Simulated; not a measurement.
A (101) slab of HfS (P-6m2 (No. 187)), 10 planes, outer planes S (top) and Hf (bottom), with 10 atoms (Hf5S5) in a surface cell of A = 15.046 Å², as cut from the bulk:

```xyz
10
Lattice="3.3584 0.0000 0.0000 -1.6792 4.4800 0.0000 0.0000 0.0000 24.2175" Properties=species:S:1:pos:R:3 pbc="T T T"
Hf    1.6792    1.8882    7.5000
S     1.6792    4.4429    7.8687
Hf    0.0000    3.7765    9.7122
S     1.6792    1.8512   10.0809
Hf    0.0000    1.1847   11.9244
S     0.0000    3.7394   12.2931
Hf    1.6792    3.0730   14.1366
S     0.0000    1.1477   14.5053
Hf    1.6792    0.4812   16.3488
S     1.6792    3.0359   16.7175
```

The calculation used DFT PBEsol, scalar-relativistic, plane waves, PAW. Settings: cutoff 420 eV, Γ-centred mesh 11×8×1 on the computed 10-atom cell, Gaussian smearing of 0.10 eV; no spin polarisation. The cell repeats along c with a dipole correction in the vacuum.

Against the same 10 atoms in the bulk, the slab as cut lies 3.665 eV higher and the relaxed slab 3.465 eV higher.

Q: Work out the surface energy before and after relaxation.

A: The slab has two faces, so γ = (E_slab − N·E_bulk)/(2A), the mean of both. As cut: 3.665/(2 × 15.046) = 0.1218 eV/Å², and 1 eV/Å² = 16.02 J/m², so γ = 1.95 J/m². Relaxed: 3.465/(2 × 15.046) = 0.1151 eV/Å² = 1.84 J/m². Relaxation recovers 5 % of the cost of cutting.

Q: What is the ideal work of this cut, per area?

A: Griffith's ideal work is 2γ: 3.90 J/m² if the new faces stay rigid, 3.69 J/m² if they relax. Other cuts parallel to this plane can cost less. One thickness was run, 10 planes, so γ can still shift with it.

Wall-clock times, where recorded: PBEsol cell relaxation (2 atoms), 46 s; PBEsol single point (2 runs, 2 to 10 atoms), 39 s to 4.9 min each; PBEsol relaxation (10 atoms), 24 min. They ran on one thread of various AMD EPYC, Arm Neoverse and Intel Xeon processors. Launch command of the longest: `dft run input.yaml --threads 1 --pin off --max-ram 2560MiB --backend cpu --events-out ev --progress --plain --runs-dir out`. This isn't a like-for-like benchmark. The hosts were shared, and the program was a development build.
